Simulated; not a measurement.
NbH$_{2}$: stiffness from a series of strains

```xyz
3
Lattice="0.0000 2.2815 2.2815 2.2815 0.0000 2.2815 2.2815 2.2815 0.0000" Properties=species:S:1:pos:R:3 pbc="T T T"
Nb    0.0000    0.0000    0.0000
H     1.1407    1.1407    1.1407
H     3.4223    3.4223    3.4223
```

Atoms are numbered in the order listed.

The cell comes from COD entry 9009022, which wasn't checked; take it as a given geometry.

Spin polarisation is left out, and whether a magnetic state lies lower isn't shown here.

Level of theory: DFT, LDA, all-electron LAPW, scalar-relativistic.

Sampling and basis: a Γ-centred 15×15×15 k mesh, Fermi–Dirac smearing of 0.03 eV, basis error target 1 meV/atom, no spin polarisation.

The strain is applied along the Cartesian axes of the cell as listed (γ is the engineering shear, twice εxy = εyz = εzx). Fractional coordinates are held (clamped ions).

σ is the change of stress from the unstrained cell, whose pressure is -8.19 GPa (positive in compression); in σ tension is positive, so slopes are stress–strain coefficients at that pressure. In a metal the k mesh adds noise.

Only quantities that a quadratic follows smoothly over the whole series are listed; rougher ones are left out.

| γ | σxy (GPa) |
| --- | --- |
| -0.0200 | -2.79 |
| 0.0000 | 0.00 |
| 0.0100 | 1.26 |
| 0.0200 | 2.57 |

(1) Fit the series and read off the stiffness at zero strain.

(2) One run, at γ = -0.0100, is withheld. Predict its row.

Results:

(1) Least-squares fits y = p0 + p1 x + p2 x² to the rows give σxy (GPa): p1 = 134, p2 = -230. So C44 (clamped ions) = 134 GPa.

(2) The fits give -1.38; the run gave -1.32.

Run times: 5 timed runs behind this (inputs of 3 atoms) needed 23 to 26 s of wall time each (median 24 s), on one thread of Arm Neoverse V1 or Intel Xeon 6975P-C (Granite Rapids). Launch command: `dft run input.yaml --threads 1 --pin off --max-ram 4096MiB --backend cpu --events-out ev --progress --plain --runs-dir out`. The hosts were shared, and the program was a development build.
